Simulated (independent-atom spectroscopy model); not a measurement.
Simulated ion backscattering from a thin film (Rutherford cross sections with L'Ecuyer screening, mean atomic weights, no energy loss or resonances); ideal resolution, and atoms about as light as the ion give no peak. Conditions: 2 MeV ⁴He ions, scattering angle 170°.

Q: Every element of the compound shows at least one peak. Which elements are present, and in what ratio?

| energy (keV) | relative intensity |
| --- | --- |
| 147 | 0.43 |
| 1215 | 52.1 |
| 1592 | 100.0 |

In this model the signal per atom, relative to the largest, is 0.00426 for the peak at 147, 0.261 for the peak at 1215, 1.00 for the peak at 1592.

A: LiGaS₂. Assignments: 147 Li, 1215 S, 1592 Ga. Intensity over signal per atom gives Li 0.43/0.00426 ≈ 100, S 52.1/0.261 ≈ 200, Ga 100.0/1.00 ≈ 100, in the ratio 1 : 2 : 1.
